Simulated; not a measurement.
**MnSe (P63/mmc): field of 500 T on the spins**

Theory: DFT, PBE, PAW with the program's default frozen-core files, scalar-relativistic.

Command: `dft run input.yaml --threads 2 --pin off --max-ram 6144MiB --backend cpu --events-out ev --progress --plain --runs-dir out`

```yaml
crystal:
  lattice:
    - [3.8593697997, 0.0, 0.0]
    - [-1.9296848998, 3.3423122891, 0.0]
    - [0.0, 0.0, 5.972411]
  atoms:
    - { symbol: Mn, position: [0.0, 0.0, 0.0], spin: 4.0 }
    - { symbol: Mn, position: [0.0, 0.0, 0.5], spin: 4.0 }
    - { symbol: Se, position: [0.6666666667, 0.3333333333, 0.25] }
    - { symbol: Se, position: [0.3333333333, 0.6666666667, 0.75] }
magnetization:
  spin_polarized: true
  magnetic_field: 500
kpoints:
  mp_grid: { grid: [10, 10, 6] }
scf:
  occupations: { method: fermi_dirac, width: 0.05 }
  convergence: { dr2_threshold: 1.0e-10 }
  lower_state_search: "off"
hamiltonian:
  xc: pbe
  pseudopotentials: { kind: paw }
output:
  forces: true
  stress: true
  eigenvalues: true
```

The program prints:

```
Engine: dft
Pseudopotentials: kind: paw
Pseudopotential: Mn, paw, valence charge 15, recommended cutoff 420 eV (normal), Mn.paw
Pseudopotential: Se, paw, valence charge 16, recommended cutoff 420 eV (normal), Se.paw
Functional definition: PBE
  parameter kappa = 0.804
  parameter beta = 0.06672455060314922
  exchange = pbe_x(kappa = kappa, mu = beta*pi^2/3)
  correlation = pbe_c(beta = beta)
Crystal: 4 atoms, lattice volume = 77.039 Å³
Basis set: ecut = 420 eV, 1495 PW (Γ), exchange–correlation on 54×54×80 points (8 copies of the dense FFT grid, shifted against one another)
Bands: 42, of which v1, the nominal top of the filled ones, is band 31 counted from 1 (30 counted from 0)
Symmetry: 24 space group operations
Space group: P63/mmc (ITA 194), of the structure as read, at distance tolerance 4.3e-5 Å
Magnetic group: BNS 194.263 (UNI 1493), of the structure as read, at distance tolerance 4.3e-5 Å
k-points: 56 of 600
Non-local potential: Mn, projectors of the file, l = 0: 3, l = 1: 2, l = 2: 3, l = 3: 1
Non-local potential: Se, projectors of the file, l = 0: 2, l = 1: 2, l = 2: 3, l = 3: 1
PAW form: soft (Blöchl's): semilocal exchange-correlation on the pseudo side does not see the compensation charge
PAW one-centre angular grid: Mn, 590 points (default); XC on 64 Gauss nodes
PAW one-centre angular grid: Se, 590 points (default); XC on 64 Gauss nodes
Initial density: superposition of atomic densities (chi_scale 0.1, normalization cell, long waves kept (reshape's long-wave potential 0.00 eV rms))
Starting moments: Σ|m| = 8 μB on 2 of 4 sites
Magnetic field: 500 T along the axis of the moments, on the spin alone (28.9419 meV per μB along it)
Initial wavefunctions: pseudopotential atomic-orbital guess
Functional: x = pbe(κ = 0.804, μ = 0.2195149727645171), c = pbe(β = 0.06672455060314922)
SCF iter   1: F=—  HF=-18749.007667 eV  |F-HF|=—  |Δ(HF+E_count)|=         —  Δρ=2.71e-1 (↑1.05e-1 ↓2.71e-1)  dr2=1.24e2  dr2_m=5.96e0  M=3.736 μB ∫|m|=4.423 μB  β_m=0.30  ethr=3.10e-3  ⟨swp⟩=5.2  Hψ=15563  notcnv=0  defer=24
preconditioner: auto → Kerker (q_TF=auto, 2.631 Å⁻¹)  [metal: Δε(μ)=0.008 eV  Ē_g=8.832 eV  σ=0.050 eV  W_gap=0.04  n_scr=22 (ndim 8)  ℏωp=21.6 eV  f_vac=0.000  D(μ)=9.28/eV (n_scr^D=134)]
spin=Collinear: Kerker preconditioning applied to the charge; magnetization (m = ρ↑ − ρ↓) channel mixes plain (no charge-response kernel on spin).
SCF iter   2: F=—  HF=-18738.391642 eV  |F-HF|=—  |Δ(HF+E_count)|=    1.06e1  Δρ=4.43e-2 (↑4.29e-2 ↓4.43e-2)  dr2=2.69e0  dr2_m=7.56e-2  M=8.258 μB ∫|m|=8.268 μB  β_m=0.30  ethr=3.10e-3  ⟨swp⟩=4.0  Hψ=12029  notcnv=0  defer=372
Mixer restart at iter 2: flushing history
spin-set hold released at iteration 2 (the charge has settled, or the pull on large starting moments outlasts its swing): the magnetisation degrees of freedom join the quasi-Newton model from the next iteration; the mixer history was flushed
SCF iter   3: F=—  HF=-18737.513391 eV  |F-HF|=—  |Δ(HF+E_count)|=   8.78e-1  Δρ=2.40e-2 (↑1.64e-2 ↓2.40e-2)  dr2=6.40e-1  dr2_m=7.86e-2  M=8.247 μB ∫|m|=8.261 μB  β_m=0.39  ethr=3.10e-3  ⟨swp⟩=2.8  Hψ=9741  notcnv=0  defer=342
SCF iter   4: F=—  HF=-18737.375938 eV  |F-HF|=—  |Δ(HF+E_count)|=   1.37e-1  Δρ=1.50e-2 (↑1.17e-2 ↓1.50e-2)  dr2=2.38e-1  dr2_m=6.89e-2  M=8.409 μB ∫|m|=8.422 μB  β_m=0.69  ethr=1.03e-3  ⟨swp⟩=3.0  Hψ=8291  notcnv=0  defer=318
SCF iter   5: F=—  HF=-18737.385743 eV  |F-HF|=—  |Δ(HF+E_count)|=   9.80e-3  Δρ=5.42e-3 (↑2.76e-3 ↓5.42e-3)  dr2=2.30e-2  dr2_m=8.24e-3  M=8.697 μB ∫|m|=8.709 μB  β_m=0.85  ethr=3.83e-4  ⟨swp⟩=3.9  Hψ=9375  notcnv=0  defer=318
SCF iter   6: F=—  HF=-18737.385581 eV  |F-HF|=—  |Δ(HF+E_count)|=   1.62e-4  Δρ=1.88e-3 (↑1.88e-3 ↓7.81e-4)  dr2=4.62e-3  dr2_m=3.45e-4  M=8.712 μB ∫|m|=8.724 μB  β_m=0.92  ethr=3.71e-5  ⟨swp⟩=2.3  Hψ=7586  notcnv=0  defer=333
SCF iter   7: F=—  HF=-18737.385780 eV  |F-HF|=—  |Δ(HF+E_count)|=   1.99e-4  Δρ=4.93e-4 (↑3.75e-4 ↓4.93e-4)  dr2=8.39e-4  dr2_m=5.10e-6  M=8.720 μB ∫|m|=8.732 μB  β_m=0.86  ethr=7.45e-6  ⟨swp⟩=2.0  Hψ=8182  notcnv=0  defer=333
SCF iter   8: F=—  HF=-18737.385672 eV  |F-HF|=—  |Δ(HF+E_count)|=   1.08e-4  Δρ=2.28e-4 (↑2.28e-4 ↓1.88e-4)  dr2=1.51e-4  dr2_m=3.67e-6  M=8.728 μB ∫|m|=8.741 μB  β_m=0.93  ethr=1.35e-6  ⟨swp⟩=2.0  Hψ=7285  notcnv=0  defer=333
SCF iter   9: F=—  HF=-18737.385743 eV  |F-HF|=—  |Δ(HF+E_count)|=   7.12e-5  Δρ=1.04e-4 (↑1.04e-4 ↓6.67e-5)  dr2=1.90e-5  dr2_m=4.43e-7  M=8.729 μB ∫|m|=8.741 μB  β_m=0.96  ethr=2.43e-7  ⟨swp⟩=2.0  Hψ=5822  notcnv=0  defer=333
SCF iter  10: F=—  HF=-18737.385747 eV  |F-HF|=—  |Δ(HF+E_count)|=   3.38e-6  Δρ=2.28e-5 (↑1.14e-5 ↓2.28e-5)  dr2=7.35e-7  dr2_m=9.74e-8  M=8.728 μB ∫|m|=8.740 μB  β_m=0.98  ethr=3.06e-8  ⟨swp⟩=2.0  Hψ=5806  notcnv=0  defer=333
SCF iter  11: F=—  HF=-18737.385748 eV  |F-HF|=—  |Δ(HF+E_count)|=   9.32e-7  Δρ=6.67e-6 (↑4.15e-6 ↓6.67e-6)  dr2=1.00e-7  dr2_m=2.53e-9  M=8.728 μB ∫|m|=8.740 μB  β_m=0.99  ethr=1.19e-9  ⟨swp⟩=2.0  Hψ=5842  notcnv=0  defer=333
SCF iter  12: F=—  HF=-18737.385748 eV  |F-HF|=—  |Δ(HF+E_count)|=   3.43e-9  Δρ=1.33e-6 (↑1.00e-6 ↓1.33e-6)  dr2=4.14e-9  dr2_m=6.23e-11  M=8.728 μB ∫|m|=8.740 μB  β_m=1.00  ethr=1.61e-10  ⟨swp⟩=2.0  Hψ=5912  notcnv=0  defer=333
SCF iter  13: F=—  HF=-18737.385748 eV  |F-HF|=—  |Δ(HF+E_count)|=  9.90e-10  Δρ=3.01e-7 (↑1.88e-7 ↓3.01e-7)  dr2=2.51e-10  dr2_m=8.12e-12  M=8.728 μB ∫|m|=8.740 μB  β_m=1.00  ethr=6.67e-12  ⟨swp⟩=2.0  Hψ=6246  notcnv=0  defer=333
SCF iter  14: F=-18737.385748 eV  HF=-18737.385748 eV  |F-HF|=7.28e-12  |Δ(HF+E_count)|=  2.55e-11  Δρ=8.78e-8 (↑8.78e-8 ↓4.45e-8)  dr2=1.20e-11  dr2_m=9.73e-13  M=8.728 μB ∫|m|=8.740 μB  ethr=1.00e-12  ⟨swp⟩=9.8  Hψ=19360  notcnv=0
SCF 1 converged in 14 iterations: F = -18737.385748 eV  dr2 = 1.20e-11
  greatest PAW one-centre occupation: 1.003 electrons in one spin orbital (limit 2), on the Mn atom at site 1 (counted from 0), in its partial waves of l = 1
SCF converged after 14 iterations
Magnetization: 8.7278 μB (35.3639 up, 26.6361 down)
Absolute magnetization: 8.7331 μB (∫|ρ↑−ρ↓|, with the PAW one-centre terms)
Spin contamination: 0.1098 ħ² per cell (⟨S²⟩ above its minimum at these occupations)
Per-site moments (μB) at R_I (Å): [(3.9939919572407723, 1.1064129390040538), (3.993991957240772, 1.1064129390040538), (0.07628223946152815, 1.1064129390040538), (0.0762822394615283, 1.1064129390040538)]
Free energy (F): -18737.385748 eV
Harris-Foulkes:  -18737.385748 eV  (|F-HF|=7.28e-12)
Internal energy: -18737.365266 eV  (E = F + TS)
E sigma→0 (E₀):  -18737.375507 eV
Entropy (-TS):   -0.020481 eV (-5.120 meV/atom)
Fermi energy:    11.712646 eV
--- Per-component energies (eV) ---
  E_band       = -1259.928024
  E_kinetic    = 839.240408
  E_local      = -8729.302964  (includes V_loc(G=0)·N_el)
  E_nonlocal   = -687.997858
  E_hartree    = 3990.206159
  E_xc         = -431.477707
  E_vxc        = -481.658224  (∫ρ·V_xc dr)
  E_paw        = -6436.272543  (= ΣΔE_a)
  E_vpaw       = -180.368136  (= ΣTr[D̂ρ^β])
  E_aug_tail   = -0.001090  (compensation charges beyond the density's cutoff)
  E_zeeman     = -0.252600  (= −μ_B·B·M)
  E_ewald      = -7281.507073
  E_smearing   = -0.020481  (= −TS)
  E_closure    = -0.000000  (closes the sum)
  Σ components = -18737.385748   (vs F -18737.385748, Δ=0.00e0)
--- Forces (eV/Å), atoms counted from 1 ---
  atom   1  Mn    -0.00000000     0.00000000     0.00000000
  atom   2  Mn    -0.00000000    -0.00000000     0.00000000
  atom   3  Se     0.00000000     0.00000000    -0.00000000
  atom   4  Se    -0.00000000    -0.00000000     0.00000000
  max |Σ_I F_I| component: 8.99e-29 eV/Å
--- Stress (GPa, compression-positive) ---
       -0.113757      -0.000000      -0.000000
       -0.000000      -0.113757      -0.000000
       -0.000000      -0.000000      -0.033335
  P = ⅓ Tr σ = -0.0869 GPa (-0.869 kbar)
--- Band table (eV; the first three rows and the last of 112) ---
  k-point 0 ↑: bands = ["-69.9522", "-69.9478", "-38.7830", "-38.7830", "-38.7779", "-38.7779", "-38.5939", "-38.5378", "-36.4152", "-36.4152", "-36.4145", "-36.4145", "-36.4019", "-36.4019", "-36.4005", "-36.4005", "-36.3907", "-36.3904", "-3.0625", "-1.6489", "4.8539", "6.8862", "6.8862", "7.9927", "8.4075", "8.4075", "8.5382", "8.5382", "9.2007", "9.2007", "10.0278", "10.0278", "10.2739", "10.5 …
  k-point 1 ↑: bands = ["-69.9519", "-69.9481", "-38.7826", "-38.7826", "-38.7782", "-38.7782", "-38.5902", "-38.5416", "-36.4152", "-36.4152", "-36.4146", "-36.4146", "-36.4018", "-36.4018", "-36.4006", "-36.4006", "-36.3907", "-36.3904", "-2.9892", "-1.7766", "5.1236", "6.9576", "6.9576", "8.0003", "8.3474", "8.3474", "8.4440", "8.4440", "9.0499", "9.0499", "9.9696", "10.1039", "10.3618", "10.36 …
  k-point 2 ↑: bands = ["-69.9511", "-69.9489", "-38.7817", "-38.7817", "-38.7791", "-38.7791", "-38.5799", "-38.5519", "-36.4150", "-36.4150", "-36.4147", "-36.4147", "-36.4016", "-36.4016", "-36.4008", "-36.4008", "-36.3907", "-36.3905", "-2.7780", "-2.0903", "5.8499", "7.1677", "7.1677", "7.7436", "7.9265", "7.9265", "8.5466", "8.5466", "8.8654", "8.8654", "9.2507", "9.7098", "10.9440", "10.944 …
  k-point 55 ↓: bands = ["-65.5613", "-65.5613", "-36.3415", "-36.3415", "-36.3412", "-36.3412", "-36.3234", "-36.3234", "-36.3230", "-36.3230", "-36.3127", "-36.3127", "-34.4203", "-34.4203", "-34.4191", "-34.4191", "-34.3695", "-34.3695", "-1.4801", "-1.4801", "6.3550", "6.3550", "6.9873", "6.9873", "8.8091", "8.8091", "12.3342", "12.3342", "12.5625", "12.5625", "12.9638", "12.9638", "13.2047",  …
```

Site moments (μB): Mn1 3.99, Mn2 3.99, Se3 0.08, Se4 0.08. Cell moment 8.73 μB.

The magnetic group in the log treats spin as a scalar label, without spin–orbit coupling.

The runs typed with the search for lower states off end where their start leads. These are results for the start and cell typed. The real compound can order otherwise, in a larger cell, or not at all, since semilocal functionals without spin fluctuations often overstate magnetism; near a collapse of the moment, mesh and smearing move it by tens of per cent.

It took 15 s on 2 threads of Arm Neoverse V1 (shared host), peak memory 0.53 GiB.
